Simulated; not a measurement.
# I (Fmmm): notebook

One crystal, I, is run at these levels: r2SCAN, PBEsol; tasks: band structure, single point, equation of state.

All numbers are computed with an electronic-structure code; they aren't measurements. Logs are shortened: lines on timing, memory, paths and dates and some standing lists are left out, and cuts for length are marked.

### 1 The structure

The structure is orthorhombic, space group Fmmm (No. 69). The conventional cell has a = 4.384 Å, b = 4.731 Å, c = 7.820 Å, α = 90.00°, β = 90.00°, γ = 90.00°. I (site symmetry mmm) is surrounded by 4 I at 3.23 Å.

### 2 Band structure, r2SCAN

Input file input.yaml:

```yaml
crystal:
  lattice:
    - [0.0, 2.3656004428, 3.9098401324]
    - [2.1922454667, 0.0, 3.9098401324]
    - [2.1922454667, 2.3656004428, 0.0]
  atoms:
    - { symbol: I, position: [0.0, 0.0, 0.0] }
hamiltonian:
  xc: r2scan
  pseudopotentials: { kind: paw }
kpoints:
  mp_grid: { grid: [9, 9, 9] }
  band_path:
    path:
      - [[0.0, 0.0, 0.0], [0.5, 0.0, 0.5], [0.5, 0.1138942365, 0.6138942365], [0.0504161431, 0.5, 0.5504161431], [0.0, 0.5, 0.5], [0.0, 0.0, 0.0], [0.5, 0.5, 0.0], [0.9495838569, 0.5, 0.4495838569], [0.8622775204, 0.3622775204, 0.5], [0.5, 0.1138942365, 0.6138942365]]
      - [[0.5, 0.8861057635, 0.3861057635], [0.5, 0.5, 0.0]]
      - [[0.0, 0.5, 0.5], [0.1377224796, 0.6377224796, 0.5]]
      - [[0.8622775204, 0.3622775204, 0.5], [0.5, 0.0, 0.5]]
      - [[0.5, 0.5, 0.5], [0.0, 0.0, 0.0]]
    npoints: 14
scf:
  occupations: { method: fermi_dirac, width: 0.05 }
  n_extra_bands: 6
output:
  forces: true
  stress: true
  eigenvalues: true
  fatbands: false
  write_density: true
  write_potential: true
  elf: true
  volumetric_format: npy
```

Potentials or basis: built-in PAW.

Started as:

```console
> dft run input.yaml --threads 2 --pin off --max-ram 5632MiB --backend cpu --events-out ev --progress --plain --runs-dir out
```

Standard output:

```text
Warning: RAYON_NUM_THREADS=2 ignored (pool sized by the plan → 2); use --threads N
scf.n_extra_bands = 6 over 9 filled bands (N_el = 17.0): the run solves 15 bands
Engine: dft, aarch64-unknown-linux-gnu
Pseudopotentials: kind: paw
Pseudopotential: I, paw, valence charge 17, recommended cutoff 500 eV (meta_gga), I.paw
Functional definition: r2SCAN
  parameter k0 = 0.174
  parameter k1 = 0.065
  parameter a1 = 4.9479
  exchange = r2scan_x(k0 = k0, k1 = k1, a1 = a1)
  correlation = r2scan_c
Crystal: 1 atoms, lattice volume = 40.553 Å³
Basis set: ecut = 500 eV, 1021 PW (Γ), exchange–correlation on 144×144×96 points (64 copies of the dense FFT grid, shifted against one another)
Bands: 15, of which v1, the nominal top of the filled ones, is band 9 counted from 1 (8 counted from 0)
Symmetry: 8 space group operations
Space group: Fmmm (ITA 69), of the structure as read, at distance tolerance 3.4e-5 Å
k-points: 125 of 729
Non-local potential: I, projectors of the file, l = 0: 2, l = 1: 2, l = 2: 2, l = 3: 2
PAW form: soft (Blöchl's): semilocal exchange-correlation on the pseudo side does not see the compensation charge
PAW frozen core: I, regenerated for the run's functional (the file was generated under x = pbe(κ = 0.804, μ = 0.2195149727645171), c = pbe(β = 0.06672455060314922))
PAW one-centre angular grid: I, 590 points (default); XC on 160 Gauss nodes
Initial density: superposition of atomic densities (neutral atoms: chi_scale 0, normalization atom), corrected by the library's trained network
Initial wavefunctions: pseudopotential atomic-orbital guess
Functional: x = r2scan, c = r2scan; τ floored in thin density (d = 2e-4 eV/Å³)
SCF iter   1: F=—  HF=-7527.866465 eV  |F-HF|=—  |Δ(HF+E_count)|=         —  Δρ=2.46e-3  dr2=2.49e-3  dr2_τ=4.85e-4  ethr=1.77e-3  ⟨swp⟩=6.5  Hψ=12531  notcnv=0
preconditioner: auto → Kerker (q_TF=auto, 2.360 Å⁻¹)  [metal: Δε(μ)=0.014 eV  Ē_g=15.768 eV  σ=0.050 eV  W_gap=0.07  n_scr=10 (ndim 8)  ℏωp=15.4 eV  f_vac=0.086  D(μ)=0.54/eV (n_scr^D=0)]
SCF iter   2: F=—  HF=-7527.867426 eV  |F-HF|=—  |Δ(HF+E_count)|=   9.61e-4  Δρ=1.51e-3  dr2=9.93e-4  dr2_τ=1.29e-5  ethr=1.46e-5  ⟨swp⟩=2.0  Hψ=3879  notcnv=0  defer=208
SCF iter   3: F=—  HF=-7527.867249 eV  |F-HF|=—  |Δ(HF+E_count)|=   1.77e-4  Δρ=2.21e-4  dr2=2.77e-5  dr2_τ=5.11e-7  ethr=5.84e-6  ⟨swp⟩=2.0  Hψ=3290  notcnv=0  defer=208
SCF iter   4: F=—  HF=-7527.867230 eV  |F-HF|=—  |Δ(HF+E_count)|=   1.95e-5  Δρ=1.27e-4  dr2=1.50e-5  dr2_τ=9.17e-8  ethr=1.63e-7  ⟨swp⟩=2.0  Hψ=2735  notcnv=0  defer=208
SCF iter   5: F=—  HF=-7527.867230 eV  |F-HF|=—  |Δ(HF+E_count)|=   5.49e-7  Δρ=6.12e-5  dr2=4.51e-6  dr2_τ=1.08e-8  ethr=8.80e-8  ⟨swp⟩=2.6  Hψ=2137  notcnv=0  defer=208
SCF iter   6: F=—  HF=-7527.867231 eV  |F-HF|=—  |Δ(HF+E_count)|=   3.36e-7  Δρ=2.74e-5  dr2=6.44e-7  dr2_τ=2.62e-9  ethr=2.65e-8  ⟨swp⟩=2.0  Hψ=2025  notcnv=0  defer=208
SCF iter   7: F=-7527.867230 eV  HF=-7527.867230 eV  |F-HF|=1.66e-8  |Δ(HF+E_count)|=   6.26e-8  Δρ=7.96e-6  dr2=4.02e-8  dr2_τ=1.54e-10  ethr=5.88e-10  ⟨swp⟩=10.8  Hψ=13765  notcnv=0
SCF 1 converged in 7 iterations: F = -7527.867230 eV  dr2 = 4.02e-8
NSCF: frozen V_eff on 187 k-points
SCF converged after 7 iterations
Free energy (F): -7527.867230 eV
Harris-Foulkes:  -7527.867230 eV  (|F-HF|=1.66e-8)
Internal energy: -7527.862696 eV  (E = F + TS)
E sigma→0 (E₀):  -7527.864963 eV
Entropy (-TS):   -0.004534 eV (-4.534 meV/atom)
Fermi energy:    5.772976 eV
--- Per-component energies (eV) ---
  E_band       = -403.626179
  E_kinetic    = 187.938309
  E_local      = -1985.640184  (includes V_loc(G=0)·N_el)
  E_nonlocal   = -92.295963
  E_hartree    = 1020.428998
  E_xc         = -120.470408
  E_vxc        = -139.235146  (∫ρ·V_xc dr)
  E_paw        = -4836.439246  (= ΣΔE_a)
  E_vpaw       = -423.482920  (= ΣTr[D̂ρ^β])
  E_aug_tail   = -0.000031  (compensation charges beyond the density's cutoff)
  E_vtau       = 8.236379  (kinetic-family band-sum trace: ∫τ·v_τ [+ j·A + Jᵃ·Aᵃ] dr)
  E_ewald      = -1701.457224
  E_core_change = 0.073053  (= ΣΔE_core)
  E_smearing   = -0.004534  (= −TS)
  E_closure    = 0.000000  (closes the sum)
  Σ components = -7527.867230   (vs F -7527.867230, Δ=0.00e0)
--- Forces (eV/Å), atoms counted from 1 ---
  atom   1  I      0.00000000     0.00000000    -0.00000000
  max |Σ_I F_I| component: 2.47e-32 eV/Å
--- Stress (GPa, compression-positive) ---
       -0.032361      -0.000000       0.000000
       -0.000000       0.007478      -0.000000
        0.000000      -0.000000       0.029252
  P = ⅓ Tr σ = 0.0015 GPa (0.015 kbar)
--- Band table (eV; the first three rows and the last of 125) ---
  k-point 0: bands = ["-40.6331", "-40.6087", "-40.4248", "-40.3861", "-40.3469", "-8.6818", "3.6402", "6.5535", "6.8637", "10.7533", "13.7444", "14.7211", "18.6686", "18.7854", "18.9946"]
  k-point 1: bands = ["-40.6305", "-40.6094", "-40.4253", "-40.3864", "-40.3460", "-8.5417", "3.6404", "5.5568", "6.8092", "11.1089", "14.2106", "15.7505", "16.3404", "18.9719", "19.5252"]
  k-point 2: bands = ["-40.6241", "-40.6112", "-40.4264", "-40.3872", "-40.3434", "-8.1497", "3.3744", "3.7844", "7.0279", "11.8499", "14.3989", "14.6649", "18.5852", "19.4207", "20.1552"]
  k-point 124: bands = ["-40.6305", "-40.6094", "-40.4251", "-40.3862", "-40.3458", "-8.2919", "1.6276", "5.3194", "6.6012", "13.5714", "14.9309", "16.7201", "20.9022", "21.3379", "22.0247"]
```

Wall time 7.4 s (2 threads of Arm Neoverse V2, shared host); peak memory 0.5 GiB.

Results:

```
Free energy            : -7527.8672 eV
Pressure               : 0.0 GPa
Band gap on the k mesh : none (metal or under the smearing width)
```

Levels at the corners of the path, in eV from the Fermi level:
```csv
point,band 5,band 6,band 7,band 8,band 9,band 10,band 11,band 12,band 13,band 14
Γ,-46.12,-14.45,-2.13,0.78,1.09,4.98,7.97,8.95,12.90,13.01
Y,-46.10,-11.46,-4.67,-3.73,-0.61,4.36,7.04,10.20,11.04,11.80
C,-46.11,-11.87,-4.25,-3.56,-1.25,5.75,7.28,10.56,12.11,12.20
D,-46.10,-11.52,-4.24,-3.96,-1.05,4.47,6.31,11.06,11.46,12.80
X,-46.10,-11.42,-4.35,-4.03,-0.91,4.29,6.15,11.00,11.30,12.73
Γ,-46.12,-14.45,-2.13,0.78,1.09,4.98,7.97,8.95,12.90,13.01
Z,-46.12,-14.19,-4.29,0.55,0.88,7.42,7.94,11.44,15.63,16.31
D1,-46.10,-11.52,-4.24,-3.96,-1.05,4.47,6.31,11.06,11.46,12.80
H,-46.10,-11.43,-4.41,-3.98,-0.87,4.40,6.55,9.58,10.18,14.59
C,-46.11,-11.87,-4.25,-3.56,-1.25,5.75,7.28,10.56,12.11,12.20
C1,-46.11,-11.87,-4.25,-3.56,-1.25,5.75,7.28,10.56,12.11,12.20
Z,-46.12,-14.19,-4.29,0.55,0.88,7.42,7.94,11.44,15.63,16.31
X,-46.10,-11.42,-4.35,-4.03,-0.91,4.29,6.15,11.00,11.30,12.73
H1,-46.10,-11.43,-4.41,-3.98,-0.87,4.40,6.55,9.58,10.18,14.59
H,-46.10,-11.43,-4.41,-3.98,-0.87,4.40,6.55,9.58,10.18,14.59
Y,-46.10,-11.46,-4.67,-3.73,-0.61,4.36,7.04,10.20,11.04,11.80
L,-46.11,-12.89,-5.49,-1.91,1.78,5.16,9.78,11.29,12.68,13.22
Γ,-46.12,-14.45,-2.13,0.78,1.09,4.98,7.97,8.95,12.90,13.01
```

Caveat: spin-orbit coupling is left out, which moves the levels of the heavy elements; an odd number of electrons without spin polarisation forces a metal; a magnetic or distorted state may lie lower; the PAW data sets come from PBE, with cores solved anew for the run's functional, which leaves a small shift of forces and pressure.

### 3 Single point, r2SCAN, 38.12 Å³/atom (volume scaled by 0.94)

Input file input.yaml:

```yaml
crystal:
  lattice:
    - [0.0, 2.3173093325, 3.830025081]
    - [2.1474932061, 0.0, 3.830025081]
    - [2.1474932061, 2.3173093325, 0.0]
  atoms:
    - { symbol: I, position: [0.0, 0.0, 0.0] }
hamiltonian:
  xc: r2scan
  pseudopotentials: { kind: paw }
kpoints:
  mp_grid: { grid: [9, 9, 9] }
scf:
  occupations: { method: fermi_dirac, width: 0.05 }
output:
  forces: true
  stress: true
  eigenvalues: true
  write_density: true
  write_potential: true
  elf: true
  volumetric_format: npy
```

Potentials or basis: built-in PAW.

Started as:

```console
> dft run input.yaml --threads 2 --pin off --max-ram 5632MiB --backend cpu --events-out ev --progress --plain --runs-dir out
```

It took 5.3 s on 2 threads of Arm Neoverse V2, shared host; peak memory 0.49 GiB.

Results (log left out):

| Property | Result |
| --- | --- |
| Free energy | -7527.8532 eV |
| Pressure | 2.0 GPa |
| Band gap on the k mesh | none (metal or under the smearing width) |

Caveat: an odd number of electrons without spin polarisation forces a metal; a magnetic or distorted state may lie lower; the PAW data sets come from PBE, with cores solved anew for the run's functional, which leaves a small shift of forces and pressure.

(Part 1 of 2 ends here.)
